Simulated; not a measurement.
TaO₂: a faulty run and its cure

The input below was meant for crystalline TaO₂, with PBE, plane waves and PAW.

```yaml
crystal:
  lattice:
    - [5.007146, 0.0, 0.0]
    - [0.0, 5.007146, 0.0]
    - [0.0, 0.0, 2.876101]
  atoms:
    - { symbol: Ta, position: [0.0, 0.0, 0.5] }
    - { symbol: Ta, position: [0.5, 0.5, 0.0] }
    - { symbol: O, position: [0.714724, 0.285276, 0.5] }
    - { symbol: O, position: [0.285276, 0.714724, 0.5] }
    - { symbol: O, position: [0.214724, 0.214724, 0.0] }
    - { symbol: O, position: [0.785276, 0.785276, 0.0] }
basis:
  ecutwfc: 420
kpoints:
  mp_grid: { grid: [8, 8, 12] }
hamiltonian:
  xc: pbe
scf:
  occupations: { method: fixed }
output:
  forces: true
  stress: true
  eigenvalues: true
```

Command:

```bash
dft run input.yaml --threads 1 --pin off --max-ram 2560MiB --backend cpu --events-out ev --progress --plain --runs-dir out
```

The program printed (HF is the Harris–Foulkes energy, dr2 the density residual in eV):

```text
Pseudopotential: Ta, paw, valence charge 13, recommended cutoff 420 eV (normal)
Pseudopotential: O, paw, valence charge 6, recommended cutoff 420 eV (normal)
Crystal: 6 atoms, lattice volume = 72.108 Å³
Basis set: ecut = 420 eV, 1413 PW (Γ), exchange–correlation on 72×72×40 points (8 copies of the dense FFT grid, shifted against one another)
Bands: 31, of which v1, the nominal top of the filled ones, is band 25 counted from 1 (24 counted from 0)
Symmetry: 16 space group operations
Space group: P42/mnm (ITA 136), of the structure as read, at distance tolerance 4.2e-5 Å
k-points: 105 of 768
Initial density: superposition of atomic densities, corrected by the library's trained network
SCF iter   1: HF=-22138.987869 eV  Δρ=1.74e-2  dr2=1.14e-1
SCF iter   2: HF=-22138.967394 eV  Δρ=8.97e-3  dr2=3.15e-2
SCF iter   3: HF=-22138.961646 eV  Δρ=1.12e-3  dr2=5.56e-4
SCF iter   4: HF=-22138.961657 eV  Δρ=6.58e-4  dr2=2.40e-4
SCF iter   5: HF=-22138.961637 eV  Δρ=2.61e-4  dr2=4.49e-5
SCF iter   6: HF=-22138.961599 eV  Δρ=7.64e-5  dr2=4.07e-6
SCF iter   7: F=-22138.961599 eV  HF=-22138.961599 eV  Δρ=8.47e-6  dr2=7.59e-8
WARN: a fill by count may have filled part of one level: at k-index 31 the highest filled band, 13.765117 eV, and the lowest empty band, 13.765117 eV, stand 0.000e0 eV apart, within the solve's uncertainty, 3.162e-4 eV. If they are one level, whatever splits it, however little, can move the result …
SCF 1 converged in 7 iterations: F = -22138.961599 eV  dr2 = 7.59e-8
SCF converged after 7 iterations
Free energy (F): -22138.961599 eV
E sigma→0 (E₀):  -22138.961599 eV
Fermi energy:    14.404919 eV
--- Forces (eV/Å), atoms counted from 1 ---
  atom   1  Ta     0.00000000    -0.00000000     0.00000000
  atom   2  Ta     0.00000000     0.00000000     0.00000000
  atom   3  O     -0.71562981     0.71562981     0.00000000
  atom   4  O      0.71562981    -0.71562981     0.00000000
  atom   5  O     -0.71562981    -0.71562981     0.00000000
  atom   6  O      0.71562981     0.71562981     0.00000000
--- Stress (GPa, compression-positive) ---
       -3.522489       0.000000       0.000000
        0.000000      -3.522489       0.000000
        0.000000       0.000000       7.574995
  P = ⅓ Tr σ = 0.1767 GPa (1.767 kbar)
```

Question: The run converged, but its numbers aren't those of the intended crystal and state. Why?

Answer: The fault is fixed occupations on a metal. Bands cross the Fermi level, so no fixed count of filled bands holds at every k-point. The cure is a smearing.

The change to the input:

```diff
 scf:
-  occupations: { method: fixed }
+  occupations: { method: gaussian, width: 0.1 }
```

Result of the mended run: no gap, a pressure of -1.12 GPa. The faulty run's energy lay 132 meV per atom higher. The faulty run also carried warnings: band overlap at count; metallic iterate.

The mended run took 24 s on 1 thread of Intel(R) Xeon(R) Processor @ 2.50GHz (Skylake/Cascade Lake), with other jobs on the host, peak memory 0.46 GiB.